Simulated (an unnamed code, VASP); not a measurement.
# One calculation of MnO2, two programs

```xyz
3
Lattice="2.5246 -1.4576 -0.0004 2.5246 1.4576 -0.0004 -1.6653 0.0000 4.6432" Properties=species:S:1:pos:R:3 pbc="T T T"
Mn    0.0000    0.0000    0.0000
O     3.3662    0.0000    0.9750
O     0.0177    0.0000    3.6674
```

Alike in both runs: task relaxation of cell and atoms; functional PBE; dispersion D3(BJ); k mesh 8 × 8 × 4; occupations gaussian, width 0.1 eV; collinear spin.

|  | VASP | unnamed code |
| --- | --- | --- |
| version | VASP 6.6.1 | unnamed code |
| potentials or method | VASP PAW PBE potentials, release 64 (Mn_pv, O) | scalar-relativistic, plane waves, PAW |
| plane-wave cutoff (eV) | 600 | 420 |
| valence electrons in the cell | 25 | 27 |

The unnamed code gave:

* gap on the k mesh at the Fermi level, each at its own relaxed structure (eV): 0.92
* net moment per atom (μB): 1.00
* size of the moment on the site where the two differ most (μB): 2.51
* relaxed volume (Å³/atom): 11.01
* relaxed cell length with the largest relative difference (Å): 4.917
* energy change over the relaxation (meV/atom): -17

Task: Estimate VASP's values.

Result: gap on the k mesh at the Fermi level, each at its own relaxed structure (eV): 0.90; net moment per atom (μB): 1.00; size of the moment on the site where the two differ most (μB): 2.85; relaxed volume (Å³/atom): 10.99; relaxed cell length with the largest relative difference (Å): 4.885; energy change over the relaxation (meV/atom): -14.

Site moments also hang on the region over which each program counts them. The two sets of potentials don't hold the same shells in valence.

Caveats: a cell with one magnetic atom can't hold antiferromagnetic order, which such compounds often take. A k mesh can miss the band edges.
